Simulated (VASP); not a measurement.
## HoTaO4 under changes of volume

One of the cells (11.528 Å³/atom); the others are scaled copies at fixed shape and fractional positions:

```xyz
6
Lattice="3.6149 0.0000 0.0000 0.0000 3.6149 0.0000 0.0000 0.0000 5.2933" Properties=species:S:1:pos:R:3 pbc="T T T"
Ta    1.8075    1.8075    0.0000
Ho    0.0000    0.0000    2.6466
O     1.8075    0.0000    1.1997
O     0.0000    1.8075    4.0936
O     0.0000    1.8075    1.1997
O     1.8075    0.0000    4.0936
```

The cell comes from a database or a generator and needn't be the stable form of this composition.

| Quantity | Value |
| --- | --- |
| Program | VASP 6.6.1 |
| Functional | PBE |
| Potentials or basis | VASP PAW PBE potentials, release 64 (Ta_pv, Ho, O) |
| Cutoff | 520 eV |
| k mesh | 7 × 7 × 5 |
| Occupations | fermi-dirac, width 0.05 eV |
| Spin | collinear spin, ferromagnetic start |
| Starting moments | [0.0, 4.0, 0.0, 0.0, 0.0, 0.0] μB |

```csv
volume (Å³/atom),energy over the lowest point (meV/atom),pressure (GPa),gap on the mesh (eV),largest force (eV/Å)
10.624,38.29,17.9,0.64,0.035
10.850,17.12,11.7,0.68,0.042
11.076,4.22,6.1,0.71,0.113
11.528,0.00,-3.3,0.76,0.234
11.754,?,?,?,?
11.980,19.83,-11.0,0.81,0.336
```

What does the run at 11.754 Å³/atom give?

Energy over the lowest point 7.22 meV/atom; pressure -7.3 GPa; gap on the mesh 0.79 eV; largest force 0.288 eV/Å.

Worked out: A Birch-Murnaghan fit of order 3 (a polynomial in V^(-2/3)) to the other rows has its minimum at 11.37 Å³/atom with B0 = V·E''(V) = 230 GPa and B' = 4.4 at fixed shape and positions, which overstates the stiffness. It gives 7.22 meV/atom at 11.754 Å³/atom, against the run's 7.22, and -dE/dV = -7.1 GPa, against -7.3. A straight line through the other rows of the gap, of slope 1.38 eV per unit of ln V, gives 0.79 eV, against the run's 0.79.

Energies are extrapolated to zero smearing.

Caveats: the magnetic or orbital state may not be the lowest; spin-orbit coupling is left out, which moves the levels of the heavy elements; an odd mesh through Γ misses points on the zone boundary, where band edges often lie; without U or exact exchange the f levels are misplaced, which can close gaps and shift moments and volumes.

Cost: 6 timed runs behind this (PBE equation of state; inputs of 6 atoms) took 3.5 to 6.6 min of wall time each (median 4.6 min), on one MPI rank of Intel Xeon 6975P-C (Granite Rapids). Launch command: `mpirun -np 1 vasp_std > vasp.out`. The hosts were shared, so the times are rough.
